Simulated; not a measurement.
**Clamped-ion strain scan in AlCl3**

Level of theory: DFT PBE+D3(BJ), scalar-relativistic, plane waves, PAW. Cutoff 420 eV, Γ-centred 6×6×4 k-points, Gaussian smearing of 0.05 eV. No spin polarisation. Energies are free energies at this smearing, counted from the undisturbed cell; pressure is positive in compression.

Zero of the scan (relaxed at this level; it needn't be the usual structure):

```xyz
8
Lattice="2.9707 -5.1424 0.0005 2.9707 5.1424 0.0005 -1.9333 0.0000 5.8835" Properties=species:S:1:pos:R:3 pbc="T T T"
Al    2.9707   -3.4293    0.0005
Al    2.9707    3.4293    0.0005
Cl   -0.0218    1.8343    4.5553
Cl    4.0298    1.8343    1.3291
Cl    4.0298   -1.8343    1.3291
Cl   -0.0218   -1.8343    4.5553
Cl    0.8426    0.0000    1.3393
Cl    3.1654    0.0000    4.5452
```

The cell is strained by ε times the Voigt pattern (0, 1, 0, 0, 0, 0) (xx, yy, zz, yz, xz, xy; engineering shear) with fractional coordinates fixed.

| ε | ΔE (meV/atom) |
| --- | --- |
| -0.0200 | 3.3 |
| -0.0150 | 1.8 |
| -0.0100 | 0.8 |
| -0.0050 | 0.2 |
| 0.0000 | 0.0 |
| 0.0050 | 0.2 |
| 0.0100 | 0.8 |
| 0.0150 | 1.7 |
| 0.0175 | 2.3 |
| 0.0200 | 3.0 |

Problem. Predict the stress summed along the pattern (GPa, tension positive) at each point.

Solution.
| ε | stress summed along the pattern (GPa, tension positive) |
| --- | --- |
| -0.0200 | -2.41 |
| -0.0150 | -1.77 |
| -0.0100 | -1.16 |
| -0.0050 | -0.57 |
| 0.0000 | 0.00 |
| 0.0050 | 0.55 |
| 0.0100 | 1.08 |
| 0.0150 | 1.59 |
| 0.0175 | 1.84 |
| 0.0200 | 2.09 |

Cost: 10 runs of about 2.2 core-minutes in all, on Arm Neoverse V2 (shared hosts).